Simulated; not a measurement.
MnV: strain energy, fitted

MnV, Pm-3m, a = 2.837 Å. The structure is a COD entry; whether it is the stable form wasn't checked. The program: PBEsol, PAW, 420 eV, Γ-centred 18×18×18 mesh on 2 atoms, Gaussian smearing 0.10 eV; no spin polarisation. Series: biaxial strain in the a-b plane, c and atoms relaxed; x is the strain in per cent. y is the free energy over the unstrained cell, V0 = 11.417 Å³/atom.

```tsv
x (%)	y (meV/atom)
-3.0	?
-2.0	17.94
-1.0	4.34
0.0	0.00
1.0	4.35
2.0	16.68
3.0	36.35
```

Fit y = c2 x² + c3 x³ to the other rows, turn c2 into a modulus, and predict the missing energy.

Least squares on the rows shown. y = 4.3134 x² − 0.089366 x³. In eV per unit strain² c2 is 43.13; M is the biaxial modulus (E = M V0 ε²): 43.13 × 160.2 / (11.417) = 605 GPa. The unstrained cell keeps some stress along the strain, worth a slope of 0.15 meV/atom per %, which the form leaves out. At x = -3.0 the fit asked for gives 41.23 meV/atom. The run gave 41.12 meV/atom, so the fit is 0.11 meV/atom too high, within twice the rms miss on the fitted rows (0.09 meV/atom).

Wall-clock times with 2 atoms in the input, where recorded: PBEsol single point, 5.5 s on one thread of Arm Neoverse V2; PBEsol cell relaxation (6 runs), 20 to 23 s each on one thread of AMD EPYC 9R45 (Zen 5). The times give a sense of scale, and aren't a controlled comparison. The hosts were shared, and the program was a development build.
